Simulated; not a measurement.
# SnO2 (rutile): a single-point run

Wanted: a converged single-point run for SnO2 (rutile), and a check of what comes out. The structure is shown as the input types it.

Program: an electronic-structure code. Level of theory: DFT PBE, scalar-relativistic, plane waves, PAW. These are calculated values, not measurements.

2 further runs of the same task are left out: 2 that didn't finish. Runs told in other sessions of the task aren't counted.

**What is known from experiment.**

X-ray diffraction on a spray-pyrolysed film annealed at 850 °C, which its authors take to be free of defects, gives a = 4.7431 Å, c = 3.1935 Å and a cell volume of 71.844 Å³ [2]. A nominally undoped polycrystalline film, evaluated from several diffraction lines, has a = 4.748 ± 0.003 Å and c = 3.191 ± 0.002 Å [5]. The two a values differ by less than twice the quoted error, and both cells are slightly larger than that of the standard powder with which [5] compares its film. Zero-point motion and thermal expansion make the real cell larger than a static one, by roughly a few tenths of a per cent in volume. EXAFS on a bulk reference powder puts the first Sn–O shell at about 2.05 Å [10].

Optical gaps come from Tauc plots of room-temperature film spectra. Undoped sol-gel films on glass give direct gaps of 3.75 eV after calcination at 673 K and 3.93 eV after 773 K [3]. An extrapolation to zero carrier concentration, through degenerate films that include Mn-doped and ion-irradiated material, gives 3.99 eV [2]. All three exceed the usual fundamental gap of roughly 3.6 eV. That gap is direct but dipole-forbidden, so a Tauc plot for allowed transitions tends to read higher, and the calculated absorption onset is a better partner for these values than the smallest band separation. The refractive index of polycrystalline films grown by atomic layer deposition is 2.04–2.06 at 633 nm, from ellipsometry [7].

Raman spectra of a hot-pressed pellet show the E_g mode at about 478 cm⁻¹ and B₂g at about 776 cm⁻¹ [4]. For undoped and Co-doped nanocrystalline films on glass, weak peaks at 452 and 780 cm⁻¹ are given the same assignments [3]; the first is unusually low for E_g, so the pellet value is preferable. With silver nanoparticles on the pellet, an intense peak appears at about 615 cm⁻¹, tentatively assigned to an infrared-active E_u TO mode [4]. Infrared bands lie at 538 and 640 cm⁻¹ in cassiterite powder conditioned in water [6], and at 245, 282.5 and 469 cm⁻¹ in undoped and Al-doped films on silicon [5].

In photoemission, a sintered reference has Sn 3d₅/₂ at 487.1 eV and O 1s at 531.1 eV [9]; their separation, 44.0 eV, does not depend on the energy zero. The valence band edge of an unsputtered film, extrapolated linearly, lies 3.70 ± 0.05 eV below the Fermi level [8]. X-ray absorption of films shows O K peaks at 533.6, 536.3, 537.7 and 539.6 eV, the first assigned to O 2p states mixed with Sn 5s and the others to mixing with Sn 5p; the Sn 3d₅/₂ edge has peaks near 491, 493 and 495 eV [7].

¹¹⁹Sn Mössbauer spectra of a powder give an isomer shift of 0.08 ± 0.01 mm/s relative to BaSnO₃ at 20 K, and a quadrupole splitting of 0.54 ± 0.01 mm/s, smaller than the line width and stable from 20 to 300 K [1]. The absorption area yields a Debye temperature of 382 K for the tin site [1].

Sources

[1] "Debye Temperature Evaluation for Secondary Battery Cathode of α-SnxFe1−xOOH Nanoparticles Derived from the 57Fe- and 119Sn-Mössbauer Spectra" (2024, doi:10.3390/ijms25052488)
[2] "Swift Heavy Ion Irradiation Induced Modifications in Structural, Microstructural, Electrical and Magnetic Properties of Mn Doped $SnO_{2}$ Thin Films" (2015, arXiv:1512.06119)
[3] "The Impact of Co Doping and Annealing Temperature on the Electrochemical Performance and Structural Characteristics of SnO2 Nanoparticulate Photoanodes" (2022, doi:10.3390/ma15196534)
[4] "Surface-enhanced Raman scattering of SnO$_{2}$ bulk material and colloidal solutions" (2011, arXiv:1112.1813)
[5] "SnO2 Films Deposited by Ultrasonic Spray Pyrolysis: Influence of Al Incorporation on the Properties" (2019, doi:10.3390/molecules24152797)
[6] "Inhibition mechanism of Ca2+, Mg2+ and Fe3+ in fine cassiterite flotation using octanohydroxamic acid" (2018, doi:10.1098/rsos.180158)
[7] "Properties of tin oxide films grown by atomic layer deposition from tin tetraiodide and ozone" (2023, doi:10.3762/bjnano.14.89)
[8] "Valence Band Onset and Valence Plasmons of SnO2 and In2-xSnx O3 Thin Films" (2014, arXiv:1406.3211)
[9] "Gas sensing properties of individual SnO2 nanowires and SnO2 sol–gel nanocomposites" (2019, doi:10.3762/bjnano.10.136)
[10] "Identification of Active and Spectator Sn Sites in Sn-β Following Solid-State Stannation, and Consequences for Lewis Acid Catalysis" (2015, doi:10.1002/cctc.201500545)

This is context; the session makes no direct comparison.

### 1 The starting structure

It takes space group P4_2/mnm (No. 136, tetragonal). Conventional cell: a = 4.828 Å, b = 4.828 Å, c = 3.238 Å, α = 90.00°, β = 90.00°, γ = 90.00°. Sn (site symmetry mmm) has 6 O at 2.09 Å in its first shell of neighbours. Around O (site symmetry m2m) lie 3 Sn at 2.09 Å.

Coordinates:

```
CELL_PARAMETERS angstrom
4.82757 0.00000 0.00000
0.00000 4.82757 0.00000
0.00000 0.00000 3.23810
ATOMIC_POSITIONS crystal
Sn 0.00000 0.00000 0.00000
Sn 0.50000 0.50000 0.50000
O 0.30658 0.30658 0.00000
O 0.80658 0.19342 0.50000
O 0.19342 0.80658 0.50000
O 0.69342 0.69342 0.00000
```

### 2 The calculation

Contents of input.yaml:

```yaml
crystal:
  lattice:
    - [4.8275742947, 0.0, 0.0]
    - [0.0, 4.8275742947, 0.0]
    - [0.0, 0.0, 3.2381011166]
  atoms:
    - { symbol: Sn, position: [0.0, 0.0, 0.0] }
    - { symbol: Sn, position: [0.5, 0.5, 0.5] }
    - { symbol: O, position: [0.3065775573, 0.3065775573, 0.0] }
    - { symbol: O, position: [0.8065775573, 0.1934224427, 0.5] }
    - { symbol: O, position: [0.1934224427, 0.8065775573, 0.5] }
    - { symbol: O, position: [0.6934224427, 0.6934224427, 0.0] }
basis:
  ecutwfc: 420
  ecutrho_ratio: 4
kpoints:
  mp_grid: { grid: [6, 6, 10] }
hamiltonian:
  xc: pbe
scf:
  occupations: { method: gaussian, width: 0.05 }
  convergence: { dr2_threshold: 1.0e-14 }
  max_iter: 50
output:
  forces: true
  stress: true
```

The run is started by

```
$ dft run input.yaml --threads 4 --pin off --max-ram 7168MiB --backend cpu --events-out ev --progress --plain --runs-dir out
```

Output, shortened:

```text
Warning: RAYON_NUM_THREADS=4 ignored (pool sized by the plan → 4); use --threads N
[...]
Pseudopotentials: kind: paw
Pseudopotential: Sn, paw, valence charge 14, recommended cutoff 420 eV (normal), Sn.paw
Pseudopotential: O, paw, valence charge 6, recommended cutoff 420 eV (normal), O.paw
Functional definition: PBE
[...]
Crystal: 6 atoms, lattice volume = 75.465 Å³
Basis set: ecut = 420 eV, 1495 PW (Γ), exchange–correlation on 72×72×48 points (8 copies of the dense FFT grid, shifted against one another)
Bands: 32, of which v1, the nominal top of the filled ones, is band 26 counted from 1 (25 counted from 0)
Symmetry: 16 space group operations
Space group: P42/mnm (ITA 136), of the structure as read, at distance tolerance 4.2e-5 Å
k-points: 60 of 360
[...]
SCF iter   1: F=—  HF=-14317.967038 eV  |F-HF|=—  |Δ(HF+E_count)|=         —  Δρ=1.29e-3  dr2=5.54e-4  ethr=1.77e-3  ⟨swp⟩=6.0  Hψ=8403  notcnv=0  defer=8
[...]
SCF iter  11: F=-14317.969229 eV  HF=-14317.969229 eV  |F-HF|=1.82e-12  |Δ(HF+E_count)|=    0.00e0  Δρ=2.58e-9  dr2=3.71e-15  ethr=1.00e-12  ⟨swp⟩=4.3  Hψ=5536  notcnv=0
[...]
SCF converged after 11 iterations
Free energy (F): -14317.969229 eV
[...]
E sigma→0 (E₀):  -14317.969229 eV
Fermi energy:    9.081326 eV
[...]
--- Forces (eV/Å), atoms counted from 1 ---
  atom   1  Sn     0.00000000     0.00000000     0.00000000
  atom   2  Sn     0.00000000    -0.00000000     0.00000000
  atom   3  O      0.00009236     0.00009236     0.00000000
  atom   4  O      0.00009236    -0.00009236     0.00000000
  atom   5  O     -0.00009236     0.00009236     0.00000000
  atom   6  O     -0.00009236    -0.00009236     0.00000000
[...]
--- Stress (GPa, compression-positive) ---
       -0.002362       0.000000       0.000000
        0.000000      -0.002362       0.000000
        0.000000       0.000000       0.001829
  P = ⅓ Tr σ = -0.0010 GPa (-0.010 kbar)
```

Wall time 2.6 s (4 threads of Arm Neoverse V2, shared host); peak memory 0.42 GiB.

### 3 Can this be trusted?

The program finished normally. That alone doesn't make the input a sound one.

Look at the input: scf.convergence.dr2_threshold is 1.0e-14. What could go wrong: threshold needlessly tight. Once met, so tight a threshold does no harm; it costs cycles.

The test: delete scf.convergence.dr2_threshold (the default then holds).

### 4 Second run, to compare

Besides the cure, the input differs in scf.max_iter, kpoints.band_path, scf.n_extra_bands, output requests.

Changes to input.yaml since step 2:

```diff
@@ -17,2 +17,8 @@
   mp_grid: { grid: [6, 6, 10] }
+  band_path:
+    path:
+      - [[0.0, 0.0, 0.0], [0.0, 0.5, 0.0], [0.5, 0.5, 0.0], [0.0, 0.0, 0.0], [0.0, 0.0, 0.5], [0.0, 0.5, 0.5], [0.5, 0.5, 0.5], [0.0, 0.0, 0.5]]
+      - [[0.0, 0.5, 0.0], [0.0, 0.5, 0.5]]
+      - [[0.5, 0.5, 0.0], [0.5, 0.5, 0.5]]
+    npoints: 14
 hamiltonian:
@@ -21,4 +27,3 @@
   occupations: { method: gaussian, width: 0.05 }
-  convergence: { dr2_threshold: 1.0e-14 }
-  max_iter: 50
+  n_extra_bands: 19
 output:
@@ -26 +31,9 @@
   stress: true
+  eigenvalues: true
+  populations: true
+  dos: { projected: true, de: 0.02, nscf_kmesh: { grid: [9, 9, 15] } }
+  bader: true
+  write_density: true
+  write_potential: true
+  elf: true
+  volumetric_format: npy
```

The run is started by

```
$ dft run input.yaml --threads 4 --pin off --max-ram 7168MiB --backend cpu --events-out ev --progress --plain --runs-dir out
```

Excerpt of the output:

```text
[...]
Basis set: ecut = 420 eV, 1495 PW (Γ), exchange–correlation on 72×72×48 points (8 copies of the dense FFT grid, shifted against one another)
[...]
k-points: 60 of 360
[...]
SCF iter   1: F=—  HF=-14317.967571 eV  |F-HF|=—  |Δ(HF+E_count)|=         —  Δρ=1.27e-3  dr2=5.36e-4  ethr=1.77e-3  ⟨swp⟩=5.5  Hψ=11750  notcnv=0  defer=435
preconditioner: auto → Resta (q_TF=auto, 2.564 Å⁻¹)  ε∞=2.5  [insulator: Δε(μ)=0.682 eV  Ē_g=24.934 eV  σ=0.050 eV  W_gap=1.00  n_scr=18 (ndim 8)  ℏωp=30.8 eV  f_vac=0.036  D(μ)=0.00/eV (n_scr^D=0)  ε∞_Penn≈2.5]
SCF iter   2: F=—  HF=-14317.968982 eV  |F-HF|=—  |Δ(HF+E_count)|=   1.41e-3  Δρ=6.31e-4  dr2=1.11e-4  ethr=1.03e-6  ⟨swp⟩=2.2  Hψ=4750  notcnv=0  defer=608
[...]
SCF iter   5: F=-14317.969229 eV  HF=-14317.969229 eV  |F-HF|=8.67e-8  |Δ(HF+E_count)|=   1.07e-6  Δρ=9.33e-6  dr2=3.81e-8  ethr=1.08e-9  ⟨swp⟩=2.1  Hψ=2930  notcnv=0  defer=608
SCF iter   6: F=-14317.969229 eV  HF=-14317.969229 eV  |F-HF|=8.66e-10  |Δ(HF+E_count)|=   9.74e-8  Δρ=2.28e-6  dr2=1.95e-9  ethr=7.33e-11  ⟨swp⟩=14.7  Hψ=20634  notcnv=0
[...]
SCF converged after 6 iterations
Free energy (F): -14317.969229 eV
[...]
E sigma→0 (E₀):  -14317.969229 eV
Fermi energy:    9.081323 eV
[...]
  P = ⅓ Tr σ = -0.0011 GPa (-0.011 kbar)
[...]
```

Wall time 20 s (4 threads of Arm Neoverse V2, shared host); peak memory 0.54 GiB.

Density in a lattice plane of the grid's cell (edges 4.83 and 4.83 Å, at 0.000 of the third edge), which holds Sn and O.

Ten even steps from '0' (0.03 e/Å³) to '9' (17.03 e/Å³):
```
763100000000000000000136
321000000000000000000012
100000000000000000000000
000000000000000111100000
000000000000001233210000
000000000000001344310000
000000000000001233310000
000000000000000112100000
000000000000000000000000
000000000000000000000000
000000000000000000000000
000000121100000000000000
000001333210000000000000
000001344310000000000000
000001233210000000000000
000000111100000000000000
100000000000000000000000
321000000000000000000012
763100000000000000000136
984100000000000000000148
```
Columns run along the first of these edges and rows up along the second, over one cell in 24 and 20 even steps from the bottom left corner. Atoms in the plane (fractional): Sn at (0.00, 0.00), O at (0.31, 0.31), O at (0.69, 0.69).

ELF in the same plane.

Values, 12 rows by 12 columns:
```
0.02 0.09 0.23 0.11 0.04 0.02 0.11 0.38 0.47 0.29 0.20 0.09
0.22 0.23 0.15 0.08 0.03 0.05 0.45 0.78 0.83 0.78 0.38 0.20
0.13 0.11 0.08 0.04 0.02 0.12 0.63 0.84 0.65 0.71 0.78 0.29
0.07 0.04 0.03 0.02 0.03 0.11 0.55 0.77 0.42 0.65 0.83 0.47
0.03 0.02 0.05 0.12 0.11 0.08 0.26 0.67 0.77 0.84 0.78 0.38
0.01 0.11 0.45 0.63 0.55 0.26 0.10 0.26 0.55 0.63 0.45 0.11
0.03 0.38 0.78 0.84 0.77 0.67 0.26 0.08 0.11 0.12 0.05 0.02
0.07 0.47 0.83 0.65 0.42 0.77 0.55 0.11 0.03 0.02 0.03 0.04
0.13 0.29 0.78 0.71 0.65 0.84 0.63 0.12 0.02 0.04 0.08 0.11
0.22 0.20 0.38 0.78 0.83 0.78 0.45 0.05 0.03 0.08 0.15 0.23
0.02 0.09 0.20 0.29 0.47 0.38 0.11 0.02 0.04 0.11 0.23 0.09
0.00 0.02 0.22 0.13 0.07 0.03 0.01 0.03 0.07 0.13 0.22 0.02
```
Columns run along the first of these edges and rows up along the second, over one cell in 12 and 12 even steps from the bottom left corner. Atoms in the plane (fractional): Sn at (0.00, 0.00), O at (0.31, 0.31), O at (0.69, 0.69).

Both are smooth fields of the valence electrons: close to the nuclei they are not physical.

Outside the cores ELF peaks at 0.86 beside O, off the lines to its neighbours, 0.7 Å from O; 0.82 in the shell around O, 0.6 Å from O.

| run | ending | energy change | pressure (GPa) | gap (eV) | force (eV/Å) | cycles | time |
| --- | --- | --- | --- | --- | --- | --- | --- |
| first try | converged | 0.0 meV/atom | 0.0 | 0.68 | 0.00 | 11 | 2.6 s |
| second try | converged | 0 | 0.0 | 0.68 | 0.00 | 6 | 20 s |

### 5 What came out

```
                           quantity                     value
                          first try  converged, 11 SCF cycles
                 setting under test     dr2_threshold 1.0e-14
                         second try   converged, 6 SCF cycles
energy (zero set by the potentials)            -14317.9692 eV
                           pressure                  0.00 GPa
                    gap on the mesh                   0.68 eV
                      largest force                0.000 eV/Å
```

Both runs end at the same energy: the doubtful setting did not spoil the result here, but it cost 11 cycles against 6.

The gaps are Kohn-Sham values of a semilocal functional, not quasiparticle or optical gaps. Such gaps usually fall short of the measured ones. Spin-orbit coupling is left out, though the cell holds Sn; it can move the gap.
